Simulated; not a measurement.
The cell is the one relaxed in the Materials Project (mp-30501), not relaxed further here; entries there can be hypothetical.

An input for Ti2Cd and the output that it gave: DFT, PBE, all-electron PAW with datasets made for the crystal, scalar-relativistic.

```yaml
crystal:
  lattice:
    - [-1.4238809622, 1.4238809622, 6.7375228919]
    - [1.4238809622, -1.4238809622, 6.7375228919]
    - [1.4238809622, 1.4238809622, -6.7375228919]
  atoms:
    - { symbol: Ti, position: [0.67738814, 0.67738814, 0.0] }
    - { symbol: Ti, position: [0.32261186, 0.32261186, 0.0] }
    - { symbol: Cd, position: [0.0, 0.0, 0.0] }
kpoints:
  mp_grid: { grid: [16, 16, 16] }
  band_path:
    path:
      - [0.0, 0.0, 0.0]
      - [0.0, 0.0, 0.5]
      - [0.25, 0.25, 0.25]
      - [0.0, 0.5, 0.0]
      - [0.0, 0.0, 0.0]
      - [0.5, 0.5, -0.5]
      - [0.2611657235, 0.7388342765, -0.2611657235]
      - [-0.2611657235, 0.2611657235, 0.2611657235]
      - [0.0, 0.0, 0.0]
    npoints: 8
scf:
  occupations: { method: fermi_dirac, width: 0.05 }
hamiltonian:
  xc: pbe
  pseudopotentials: { kind: all_electron, datasets: crystal }
output:
  forces: true
  stress: true
  eigenvalues: true
  efg: { contact_densities: true }
```

Output:

```
basis.fft_grid_basis auto: the FFT boxes are laid along the combinations [[1, 0, 1], [0, 1, 1], [0, 0, 1]] of the cell's own vectors, 2.848, 2.848 and 7.032 Å long. The dense box has 15×15×40 points. Along the cell's own vectors, as sized, it would have 40×40×40, 7.11 times as many. Of the 16 symmetry operations that the crystal satisfies within crystal.symmetry.tolerance (time reversal apart; of a slab, those that keep its plane) the dense box along the cell's own vectors carries 16, and the one as laid loses 12 of those. basis.fft_grid_basis: typed keeps the cell's own vectors: state it where this run's energies or levels are differenced outside the engine with another run's, or held beside a run that keeps those vectors.
hamiltonian.pseudopotentials.datasets: crystal makes datasets for this crystal and solves the spheres of its atoms anew in each pass: cutoff 260.0 eV, the density's 1040.0 eV; for an error of 0.50 meV an atom under PBE, 1.5 meV for the cell; an energy difference from a run of another recipe may be off by several times the error for the cell, under r2SCAN by more, where some 0.1 meV an atom stays at smaller errors; Ti in spheres of 1.376 Å, 4 of its electrons in bands, 8 on its site; Cd in spheres of 1.376 Å, 12 of its electrons in bands; only band paths and densities of states list, in semicore columns, the levels of the semicore shells that are solved separately: 3s of Ti, 3p of Ti
band count auto-derived: 19 (N_el = 20.0; filled up to band 10; 14 by the electrons, moments and atoms)
Cd: output.efg is read without spin–orbit coupling, which moves field gradients at and beside such atoms by some per cent and up to a factor of two; PAW files take it under magnetization.noncollinear and magnetization.spin_orbit
Engine: dft
Pseudopotentials: kind: all_electron
Pseudopotential: Ti, paw, valence charge 12, recommended cutoff 260 eV (normal), Koelling and Harmon's equation, gaussian nucleus
Pseudopotential: Cd, paw, valence charge 12, recommended cutoff 260 eV (normal), Koelling and Harmon's equation, gaussian nucleus
Functional definition: PBE
  parameter kappa = 0.804
  parameter beta = 0.06672455060314922
  exchange = pbe_x(kappa = kappa, mu = beta*pi^2/3)
  correlation = pbe_c(beta = beta)
Crystal: 3 atoms, lattice volume = 54.640 Å³
Basis set: ecut = 260 eV, 517 PW (Γ), FFT grids on a1+a3, a2+a3, a3, exchange–correlation on 30×30×80 points (8 copies of the dense FFT grid, shifted against one another)
Bands: 19, of which v1, the nominal top of the filled ones, is band 10 counted from 1 (9 counted from 0)
Symmetry: 16 space group operations
Space group: I4/mmm (ITA 139), of the structure as read, at distance tolerance 3.8e-5 Å
k-points: 349 of 4096
Non-local potential: Ti, projectors of the file, l = 0: 1, l = 1: 1, l = 2: 2
Non-local potential: Cd, projectors of the file, l = 0: 1, l = 1: 1, l = 2: 2
PAW form: soft (Blöchl's): semilocal exchange-correlation on the pseudo side does not see the compensation charge
PAW one-centre angular grid: Ti, 590 points (default); XC on its mesh's 1951 points in the sphere
PAW one-centre angular grid: Cd, 590 points (default); XC on its mesh's 1869 points in the sphere
Initial density: superposition of atomic densities (neutral atoms: chi_scale 0, normalization atom)
Initial wavefunctions: pseudopotential atomic-orbital guess
Functional: x = pbe(κ = 0.804, μ = 0.2195149727645171), c = pbe(β = 0.06672455060314922)
iter 1 solved again at ethr=6.78e-2 eV; its pass at ethr=1.00e-1 eV (dr2=1.36e1 eV) is discarded
SCF iter   1: F=—  HF=-198704.825260 eV  |F-HF|=—  |Δ(HF+E_count)|=         —  Δρ=6.21e-2  dr2=1.33e1  ethr=6.78e-2  ⟨swp⟩=2.0  Hψ=36989  notcnv=0
preconditioner: auto → Kerker (q_TF=auto, 2.308 Å⁻¹)  [metal: Δε(μ)=0.004 eV  Ē_g=6.530 eV  σ=0.050 eV  W_gap=0.02  n_scr=12 (ndim 8)  ℏωp=22.5 eV  f_vac=0.000  D(μ)=2.81/eV (n_scr^D=22)]
SCF iter   2: F=—  HF=-198703.234727 eV  |F-HF|=—  |Δ(HF+E_count)|=    1.59e0  Δρ=3.58e-2  dr2=4.72e0  ethr=6.67e-2  ⟨swp⟩=2.0  Hψ=13262  notcnv=0
iter 3 solved again at ethr=1.32e-3 eV; its pass at ethr=2.36e-2 eV (dr2=2.65e-1 eV) is discarded
SCF iter   3: F=—  HF=-198702.392157 eV  |F-HF|=—  |Δ(HF+E_count)|=   8.43e-1  Δρ=1.01e-2  dr2=2.53e-1  ethr=1.32e-3  ⟨swp⟩=2.8  Hψ=31674  notcnv=0  defer=7
SCF iter   4: F=—  HF=-198702.336459 eV  |F-HF|=—  |Δ(HF+E_count)|=   5.57e-2  Δρ=3.52e-3  dr2=7.55e-3  ethr=1.27e-3  ⟨swp⟩=3.0  Hψ=13900  notcnv=0  defer=27
SCF iter   5: F=—  HF=-198702.338105 eV  |F-HF|=—  |Δ(HF+E_count)|=   1.65e-3  Δρ=1.67e-3  dr2=2.36e-3  ethr=3.77e-5  ⟨swp⟩=3.1  Hψ=15088  notcnv=0  defer=15
SCF iter   6: F=—  HF=-198702.339252 eV  |F-HF|=—  |Δ(HF+E_count)|=   1.15e-3  Δρ=8.15e-4  dr2=4.68e-4  ethr=1.18e-5  ⟨swp⟩=2.9  Hψ=15417  notcnv=0  defer=5
SCF iter   7: F=—  HF=-198702.339222 eV  |F-HF|=—  |Δ(HF+E_count)|=   2.98e-5  Δρ=2.45e-4  dr2=6.13e-5  ethr=2.34e-6  ⟨swp⟩=3.0  Hψ=12186  notcnv=0  defer=4
SCF iter   8: F=—  HF=-198702.339217 eV  |F-HF|=—  |Δ(HF+E_count)|=   4.50e-6  Δρ=8.52e-5  dr2=6.43e-6  ethr=3.07e-7  ⟨swp⟩=2.0  Hψ=10370  notcnv=0  defer=4
SCF iter   9: F=—  HF=-198702.339220 eV  |F-HF|=—  |Δ(HF+E_count)|=   2.15e-6  Δρ=3.19e-5  dr2=8.94e-7  ethr=3.22e-8  ⟨swp⟩=3.0  Hψ=11312  notcnv=0  defer=3
SCF iter  10: F=-198702.339219 eV  HF=-198702.339219 eV  |F-HF|=5.18e-8  |Δ(HF+E_count)|=   1.44e-7  Δρ=9.26e-6  dr2=6.26e-8  ethr=4.47e-9  ⟨swp⟩=3.0  Hψ=11826  notcnv=0  defer=3
SCF 1 converged in 10 iterations: F = -198702.339222 eV  dr2 = 6.26e-8
  Residual-converged pass: ⟨swp⟩=4.1  Hψ=16652  notcnv=0  max |occ|·‖R‖ = 6.4e-6 eV (tolerance 6.5e-6 eV)  dr2=6.52e-8  dr2_onsite=2.99e-8  max |Δocc| = 4.0e-9
  greatest PAW one-centre occupation: 0.959 electrons in one spin orbital (limit 2), on the Cd atom at site 2 (counted from 0), in its partial waves of l = 2
NSCF: frozen V_eff on 65 k-points
SCF converged after 10 iterations
Free energy (F): -198702.339222 eV
Harris-Foulkes:  -198702.339222 eV  (|F-HF|=5.18e-8)
Internal energy: -198702.321580 eV  (E = F + TS)
E sigma→0 (E₀):  -198702.330401 eV
Entropy (-TS):   -0.017642 eV (-5.881 meV/atom)
Past the cutoff: the bands carry plane waves up to 1.75 times it, of which those up to 1.5 times it add -0.000264 eV an atom, each by itself; the spheres take 0.000219 eV an atom off the energy for waves past 1.75 times it
By the cutoff:   a pressure is off by up to 0.007 GPa (1.2 times the spheres' own share and the shells' term, over an atom's volume, and 0.004 GPa: a bound that held against runs at twice the plane waves)
Past the cutoffs: a stress includes 0.0020 GPa for waves and charges beyond them, in addition to the slope of what the spheres take
In the spheres:  the bands' charges fall short by 1.1e-6 e at most (sound up to 1e-3), those of shells solved beside the bands by 1.7e-6 e (sound up to 5e-4)
Fermi energy:    14.955822 eV
--- Per-component energies (eV) ---
  The terms above E_closure are by the made datasets' own strengths, without shells solved beside the bands.
--- Forces (eV/Å), atoms counted from 1 ---
  atom   1  Ti     0.00000000    -0.00000000    -0.03580064
  atom   2  Ti     0.00000000    -0.00000000     0.03580064
  atom   3  Cd     0.00000000     0.00000000     0.00000000
  max |Σ_I F_I| component: 1.39e-17 eV/Å
--- Stress (GPa, compression-positive) ---
        1.533272       0.000000      -0.000000
        0.000000       1.533272       0.000000
        0.000000       0.000000       1.319145
  P = ⅓ Tr σ = 1.4619 GPa (14.619 kbar)
  It holds what live shells' own plane waves past their cutoff add
--- PAW observables at the nuclei: V_zz in 10²¹ V/m², potentials from the cell's mean, atoms counted from 1 ---
  atom   1  Ti V_zz =    -0.559461   η = 0.0000   by run symmetry: allowed
            electrostatic potential = -2532.237019 V   contact ρ = 56837.623597 e/Å³
  atom   2  Ti V_zz =    -0.559461   η = 0.0000   by run symmetry: allowed
            electrostatic potential = -2532.237019 V   contact ρ = 56837.623597 e/Å³
  atom   3  Cd V_zz =   -10.586606   η = 0.0000   by run symmetry: allowed
            electrostatic potential = -7709.840999 V   contact ρ = 1035931.177646 e/Å³
--- Band table (eV; the first three rows and the last of 349) ---
  k-point 0: bands = ["5.2373", "5.6608", "6.6912", "6.6912", "6.9731", "7.3388", "11.3109", "11.6757", "13.4651", "14.1501", "14.9726", "16.3504", "16.3504", "16.9418", "17.6415", "17.8470", "17.8470"]
  k-point 1: bands = ["5.2993", "5.7276", "6.6435", "6.6634", "6.9268", "7.4796", "11.4747", "11.7889", "13.5472", "14.2182", "15.0347", "16.2658", "16.4493", "16.7511", "17.4220", "17.8176", "18.0911"]
  k-point 2: bands = ["5.4823", "5.8968", "6.5210", "6.5848", "6.7825", "7.9235", "11.9362", "12.1146", "13.7804", "14.4028", "15.2101", "16.0485", "16.3893", "16.6653", "17.0510", "17.7369", "17.9786"]
  k-point 348: bands = ["5.2370", "5.6578", "6.6915", "6.6915", "6.9732", "7.7301", "9.5849", "12.8629", "13.4847", "14.9460", "14.9632", "16.2722", "16.2722", "17.0381", "17.6389", "17.9910", "17.9910"]
```

The run behind this (3 atoms in its input) took 48 s of wall time on one thread (processor not recorded). The program was a development build.
